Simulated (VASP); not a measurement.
# BH3 (P2_1/c) in VASP: single point with PBE

Aim: the single point of BH3 with PBE.

All numbers are computed with VASP 6.6.1; they aren't measurements. Logs are shortened: lines on timing, memory, paths and dates and some standing lists are left out, and cuts for length are marked.

**1. The structure**

The structure is monoclinic, space group P2_1/c (No. 14). The conventional cell has a = 4.404 Å, b = 6.501 Å, c = 6.244 Å, α = 90.00°, β = 117.40°, γ = 90.00°. Around B (site symmetry 1) lie 4 H at 1.19 to 1.32 Å. Around H (site symmetry 1) lie 1 B at 1.20 Å. Around H (site symmetry 1) lie 2 B at 1.32 Å. H (site symmetry 1) is surrounded by 1 B at 1.19 Å.

**2. Single point, PBE**

Input file INCAR:

```
SYSTEM = BH3
PREC = Accurate
ENCUT = 520
EDIFF = 1E-6
ISMEAR = -1
SIGMA = 0.02
LREAL = Auto
LASPH = .True.
NELM = 100
ALGO = Fast
ISIF = 2
LWAVE = .False.
LCHARG = .False.
GGA = PE
NBANDS = 26
```

Input file KPOINTS:

```
regular mesh
0
Gamma
  7 5 5
  0 0 0
```

Input file POSCAR:

```
BH3
1.0
    4.4043000000      0.0000000000      0.0000000000
    0.0000000000      6.5007000000      0.0000000000
   -2.8732200000      0.0000000000      5.5441700000
B H
4 12
Direct
    0.6415522394      0.5409735253      0.6449959008
    0.3584477606      0.0409735253      0.8550040992
    0.3584477606      0.4590264747      0.3550040992
    0.6415522394      0.9590264747      0.1449959008
    0.5954134940      0.4901763120      0.8116599608
    0.4045865060      0.9901763120      0.6883400392
    0.4045865060      0.5098236880      0.1883400392
    0.5954134940      0.0098236880      0.3116599608
    0.3580434276      0.6238940652      0.4778001051
    0.6419565724      0.1238940652      0.0221998949
    0.6419565724      0.3761059348      0.5221998949
    0.3580434276      0.8761059348      0.9778001051
    0.8780631231      0.6475366334      0.6731718190
    0.1219368769      0.1475366334      0.8268281810
    0.1219368769      0.3524633666      0.3268281810
    0.8780631231      0.8524633666      0.1731718190
```

Potentials or basis: VASP PAW PBE potentials, release 64 (B, H).

Started as:

```sh
cat potpaw_PBE.64/B/POTCAR potpaw_PBE.64/H/POTCAR > POTCAR
mpirun -np 1 vasp_std > vasp.out
```

OUTCAR:

```text
SYSTEM = BH3
   PREC = Accurate
   ENCUT = 520
   EDIFF = 1E-6
   ISMEAR = -1
   LREAL = Auto
   LASPH = .True.
   NELM = 100
   ISIF = 2
   GGA = PE

 ion  position               nearest neighbor table
   1  0.642  0.541  0.645-  13 1.19   5 1.20  11 1.32   9 1.32   3 1.74
   2  0.358  0.041  0.855-  14 1.19   6 1.20  12 1.32  10 1.32   4 1.74
   3  0.358  0.459  0.355-  15 1.19   7 1.20   9 1.32  11 1.32   1 1.74
   4  0.642  0.959  0.145-  16 1.19   8 1.20  10 1.32  12 1.32   2 1.74
   5  0.595  0.490  0.812-   1 1.20
   6  0.405  0.990  0.688-   2 1.20
   7  0.405  0.510  0.188-   3 1.20
   8  0.595  0.010  0.312-   4 1.20
   9  0.358  0.624  0.478-   3 1.32   1 1.32
  10  0.642  0.124  0.022-   4 1.32   2 1.32
  11  0.642  0.376  0.522-   1 1.32   3 1.32
  12  0.358  0.876  0.978-   2 1.32   4 1.32
  13  0.878  0.648  0.673-   1 1.19
  14  0.122  0.148  0.827-   2 1.19
  15  0.122  0.352  0.327-   3 1.19
  16  0.878  0.852  0.173-   4 1.19

  LATTYP: Found a simple monoclinic cell.
 ALAT       =     4.4043000000
 B/A-ratio  =     1.4759893740
 C/A-ratio  =     1.3059277855
 COS(beta)  =    -0.2661961855

  Lattice vectors:

 A1 = (   4.4043000000,   0.0000000000,   0.0000000000)
 A2 = (   0.0000000000,  -6.5007000000,   0.0000000000)
 A3 = (  -1.5310800000,   0.0000000000,  -5.5441700000)

Analysis of symmetry for initial positions (statically):
=====================================================================
 Subroutine PRICEL returns:
 Original cell was already a primitive cell.

 Routine SETGRP: Setting up the symmetry group for a
 simple monoclinic supercell.

 Subroutine GETGRP returns: Found  4 space group operations
 (whereof  2 operations were pure point group operations)
 out of a pool of  4 trial point group operations.

The static configuration has the point symmetry S_2 .
 The point group associated with its full space group is C_2h.

Analysis of symmetry for dynamics (positions and initial velocities):
=====================================================================
 Subroutine PRICEL returns:
 Original cell was already a primitive cell.

 Routine SETGRP: Setting up the symmetry group for a
 simple monoclinic supercell.

 Subroutine GETGRP returns: Found  4 space group operations
 (whereof  2 operations were pure point group operations)
 out of a pool of  4 trial point group operations.

The dynamic configuration has the point symmetry S_2 .
 The point group associated with its full space group is C_2h.

 Subroutine INISYM returns: Found  4 space group operations
 (whereof  2 operations are pure point group operations),
 and found     1 'primitive' translations

----------------------------------------------------------------------------------------

                                     Primitive cell

  volume of cell :     158.7353

  direct lattice vectors                    reciprocal lattice vectors
     4.404300000  0.000000000  0.000000000     0.227050837  0.000000000  0.117667208
     0.000000000  6.500700000  0.000000000     0.000000000  0.153829588  0.000000000
    -2.873220000  0.000000000  5.544170000     0.000000000  0.000000000  0.180369650

  length of vectors
     4.404300000  6.500700000  6.244454673     0.255729651  0.153829588  0.180369650

  position of ions in fractional coordinates (direct lattice)
     0.641552239  0.540973525  0.644995901
     0.358447761  0.040973525  0.855004099
     0.358447761  0.459026475  0.355004099
     0.641552239  0.959026475  0.144995901
     0.595413494  0.490176312  0.811659961
     0.404586506  0.990176312  0.688340039
[... 8 lines left out ...]
     0.121936877  0.352463367  0.326828181
     0.878063123  0.852463367  0.173171819

  ion indices of the primitive-cell ions
   primitive index   ion index
                 1           1
                 2           2
                 3           3
                 4           4
                 5           5
                 6           6
[... 8 lines left out ...]
                15          15
                16          16

----------------------------------------------------------------------------------------

 KPOINTS: regular mesh

Automatic generation of k-mesh.
 Grid dimensions read from file:
 generate k-points for:    7    5    5

 Generating k-lattice:

  Cartesian coordinates                     Fractional coordinates (reciprocal lattice)
     0.032435834  0.000000000  0.016809601     0.142857143  0.000000000  0.000000000
     0.000000000  0.030765918  0.000000000     0.000000000  0.200000000  0.000000000
     0.000000000  0.000000000  0.036073930     0.000000000  0.000000000  0.200000000

  Length of vectors
     0.036532807  0.030765918  0.036073930

  Shift w.r.t. Gamma in fractional coordinates (k-lattice)
     0.000000000  0.000000000  0.000000000

 Subroutine IBZKPT returns following result:
 ===========================================

 Found     54 irreducible k-points:

 Following reciprocal coordinates:
            Coordinates               Weight
  0.000000  0.000000  0.000000      1.000000
  0.142857  0.000000  0.000000      2.000000
  0.285714  0.000000  0.000000      2.000000
  0.428571  0.000000  0.000000      2.000000
  0.000000  0.200000  0.000000      2.000000
  0.142857  0.200000  0.000000      4.000000
[... 16 lines left out ...]
  0.428571  0.200000  0.200000      4.000000
 -0.428571  0.200000  0.200000      4.000000
 [... further k-points ...]
   k-points           NKPTS =     54   k-points in BZ     NKDIM =     54   number of bands    NBANDS=     26
   number of dos      NEDOS =    301   number of ions     NIONS =     16
   total plane-waves  NPLWV =  82944
   dimension x,y,z NGX =    36 NGY =   48 NGZ =   48
   dimension x,y,z NGXF=    72 NGYF=   96 NGZF=   96
   ions per type =               4  12
   NGX,Y,Z   is equivalent  to a cutoff of  13.59, 12.28, 12.78 a.u.
   NGXF,Y,Z  is equivalent  to a cutoff of  27.18, 24.55, 25.56 a.u.
 SYSTEM =  BH3
   PREC   = accura    normal or accurate (medium, high low for compatibility)
   ISTART =      0    job   : 0-new  1-cont  2-samecut
   ICHARG =      2    charge: 1-file 2-atom 10-const
   ISPIN  =      1    spin polarized calculation?
   LNONCOLLINEAR =      F non collinear calculations
   LSORBIT =      F    spin-orbit coupling
   LASPH  =      T    aspherical Exc in radial PAW
   ENCUT  =  520.0 eV  38.22 Ry    6.18 a.u.   8.19 12.09 11.61*2*pi/ulx,y,z
   NELM   =    100;   NELMIN=  2; NELMDL= -5     # of ELM steps
   EDIFF  = 0.1E-05   stopping-criterion for ELM
   LREAL  =      T    real-space projection
   EDIFFG = 0.1E-04   stopping-criterion for IOM
   NSW    =      0    number of steps for IOM
   IBRION =     -1    ionic relax: 0-MD 1-quasi-New 2-CG
   NFREE  =      0    steps in history (QN), initial steepest desc. (CG)
   ISIF   =      2    stress and relaxation
   ISYM   =      2    0-nonsym 1-usesym 2-fastsym
   POTIM  = 0.5000    time-step for ionic-motion
   TEBEG  =    0.0;   TEEND  =   0.0 temperature during run
   PSTRESS=    0.0 pullay stress
   NELECT =      24.0000    total number of electrons
   NUPDOWN=      -1.0000    fix difference up-down
   EMIN   =  10.00;   EMAX   =-10.00  energy-range for DOS
   EFERMI =   0.00;   METHOD = LEGACY
   ISMEAR =    -1;   SIGMA  =   0.02  broadening in eV -4-tet -1-fermi 0-gaus
   EFERMI_NEDOS =   21; number of points for ismear=-14 and -15
   IALGO  =     68    algorithm
   IMIX   =      4    mixing-type and parameters
     AMIX     =   0.40;   BMIX     =  1.00
     AMIX_MAG =   1.60;   BMIX_MAG =  1.00
  volume/ion in A,a.u.               =       9.92        66.95
  Fermi-wavevector in a.u.,A,eV,Ry     =   0.872142  1.648110 10.349031  0.760632
  Thomas-Fermi vector in A             =   1.991350
   LORBIT       =      0    0 simple, 1 ext, 2 COOP (PROOUT), +10 PAW based schemes
   GGA     = PE    functional components
   LHFCALC =     F    Hartree Fock is set to
   AEXX    =    0.0000 exact exchange contribution
   IVDW    =     0    specifies the selected vdW correction
   LEPSILON=     F    determine dielectric tensor
   LRPA    =     F    only Hartree local field effects (RPA)
 non-spin polarized calculation
 RMM-DIIS sequential band-by-band and
  energy-cutoff  :      520.00
  volume of cell :      158.74
 maximum number of plane-waves:      4293
 NGX is ok and might be reduce to    36
   NGX = 17   NGY = 25   NGZ = 23

 number of electron      23.9999993 magnetization

 Free energy of the ion-electron system (eV)
  ---------------------------------------------------
  ext. energy  EPLUGINS =         0.00000000
  ---------------------------------------------------
  free energy    TOTEN  =       -68.01393975 eV

  energy without entropy =      -68.01393975  energy(sigma->0) =      -68.01393975

 E-fermi :  -3.9343     XC(G=0):  -6.7604

 val. band max:       -4.3746346505   @ k =   0.0000   0.0000   0.0000
 cond. band min:       0.9657458251   @ k =  -0.2857   0.0000   0.2000
 fundamental gap:      5.3403804757
 Fermi energy:        -3.9342980865

 k-point     1 :       0.0000    0.0000    0.0000
  band No.  band energies     occupation
      1     -13.5898      2.00000
      2     -13.2476      2.00000
      3      -8.0989      2.00000
      4      -7.9707      2.00000
      5      -7.4357      2.00000
      6      -7.2249      2.00000
[... 16 lines left out ...]
     23       6.3831      0.00000
     24       7.4913      0.00000

 k-point     2 :       0.1429    0.0000    0.0000
  band No.  band energies     occupation
      1     -13.5490      2.00000
      2     -13.2424      2.00000
      3      -8.0819      2.00000
      4      -7.9238      2.00000
      5      -7.6176      2.00000
      6      -7.2561      2.00000
[... 16 lines left out ...]
     23       6.8975      0.00000
     24       7.3764      0.00000
[... 565 lines left out ...]
     23       6.9664      0.00000
     24       7.5115      0.00000

 k-point    24 :      -0.4286    0.2000    0.2000
  band No.  band energies     occupation
      1     -13.3644      2.00000
      2     -13.2442      2.00000
      3      -8.0683      2.00000
      4      -7.9107      2.00000
      5      -7.6176      2.00000
      6      -7.4520      2.00000
[... 16 lines left out ...]
     23       7.0190      0.00000
     24       7.1837      0.00000

 [... further k-points ...]

 [bands above 24 left out]

------------------------ aborting loop because EDIFF is reached ----------------------------------------

  FORCE on cell =-STRESS in cart. coord.  units (eV):
  Direction    XX          YY          ZZ          XY          YZ          ZX
  --------------------------------------------------------------------------------------
  -------------------------------------------------------------------------------------
  Total        0.4409866      0.3996004      0.4543606      0.0000000      0.0000000     -0.0187545
  in kB        4.4510495      4.0333228      4.5860380      0.0000000      0.0000000     -0.1892962
  external PRESSURE =       4.3568034 kB  Pullay stress =       0.0000000 kB

 VOLUME and BASIS-vectors are now :
 -----------------------------------------------------------------------------
  energy-cutoff  :      520.00
  volume of cell :      158.74
      direct lattice vectors                 reciprocal lattice vectors
     4.404300000  0.000000000  0.000000000     0.227050837  0.000000000  0.117667208
     0.000000000  6.500700000  0.000000000     0.000000000  0.153829588  0.000000000
    -2.873220000  0.000000000  5.544170000     0.000000000  0.000000000  0.180369650

 POSITION                                       TOTAL-FORCE (eV/Angst)
 -----------------------------------------------------------------------------------
      0.97237      3.51671      3.57597         0.001742      0.008087      0.007621
     -0.87790      0.26636      4.74029        -0.001742      0.008087     -0.007621
      0.55871      2.98399      1.96820        -0.001742     -0.008087     -0.007621
      2.40898      6.23434      0.80388         0.001742     -0.008087      0.007621
      0.29030      3.18649      4.49998        -0.008939     -0.005858      0.004789
     -0.19583      6.43684      3.81627         0.008939     -0.005858     -0.004789
[... 8 lines left out ...]
     -0.40200      2.29126      1.81199        -0.008736     -0.006636      0.002081
      3.36969      5.54161      0.96009         0.008736     -0.006636     -0.002081
 -----------------------------------------------------------------------------------
    total drift:                                0.000000      0.000000     -0.000000

  FREE ENERGIE OF THE ION-ELECTRON SYSTEM (eV)
  ---------------------------------------------------
  free  energy   TOTEN  =       -68.0139397478 eV

  energy  without entropy=      -68.0139397478  energy(sigma->0) =      -68.01393975
```

Run time: 2.7 min. Hardware: 1 thread of AMD EPYC 9R45 (Zen 5), shared host; peak memory 0.3 GiB.

What came out:

- Free energy: -68.0139 eV
- Pressure: 0.4 GPa
- Largest force: 0.012 eV/Å
- Band gap on the k mesh: 5.34 eV, indirect (least direct gap 5.41 eV)

Forces in eV/Å, atoms in the order of the input:
```
B    0.002  0.008  0.008
B   -0.002  0.008 -0.008
B   -0.002 -0.008 -0.008
B    0.002 -0.008  0.008
H   -0.009 -0.006  0.005
H    0.009 -0.006 -0.005
H    0.009  0.006 -0.005
H   -0.009  0.006  0.005
H   -0.006  0.010  0.002
H    0.006  0.010 -0.002
H    0.006 -0.010 -0.002
H   -0.006 -0.010  0.002
H    0.009  0.007 -0.002
H   -0.009  0.007  0.002
H   -0.009 -0.007  0.002
H    0.009 -0.007 -0.002
```

Caveat: an odd mesh through Γ misses points on the zone boundary, where band edges often lie.
